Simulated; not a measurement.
**LiMg under changes of volume**

One of the cells (19.919 Å³/atom); the others are scaled copies at fixed shape and fractional positions:

```
Mg Li
1.0
     3.41533    0.00000    0.00000
     0.00000    3.41533    0.00000
     0.00000    0.00000    3.41533
Mg Li
1 1
Direct
  0.50000 0.50000 0.50000
  0.00000 0.00000 0.00000
```

The cell comes from a database or a generator and needn't be the stable form of this composition.

```yaml
Program: an electronic-structure code
Functional: PBE
Potentials_or_basis: built-in PAW
Cutoff: "420 eV (not typed: the program's choice for these potentials)"
k_mesh: 8 × 8 × 8
Occupations: fermi-dirac, width 0.05 eV
Spin: no spin polarisation
```

```csv
volume (Å³/atom),energy over the lowest point (meV/atom),pressure (GPa)
18.724,?,?
19.122,4.89,1.6
19.521,1.80,0.9
19.919,0.22,0.4
20.317,0.00,-0.2
20.716,1.03,-0.6
21.114,3.19,-1.1
```

Q: What does the run at 18.724 Å³/atom give?

A: Energy over the lowest point 9.63 meV/atom; pressure 2.3 GPa.

Worked out: A Birch-Murnaghan fit of order 3 (a polynomial in V^(-2/3)) to the other rows has its minimum at 20.18 Å³/atom with B0 = V·E''(V) = 26 GPa and B' = 3.7. It gives 9.62 meV/atom at 18.724 Å³/atom, against the run's 9.63, and -dE/dV = 2.3 GPa, against 2.3.

Energies are extrapolated to zero smearing.

Time and hardware: 7 timed runs behind this (PBE single point; inputs of 2 atoms) took 0.63 to 0.98 s of wall time each (median 0.9 s), on 2 threads of Intel Xeon at 2.7 GHz. Launch command: `dft run input.yaml --threads 2 --pin off --max-ram 5120MiB --backend cpu --events-out ev --progress --plain --runs-dir out`. The hosts were shared, and the program was a development build.
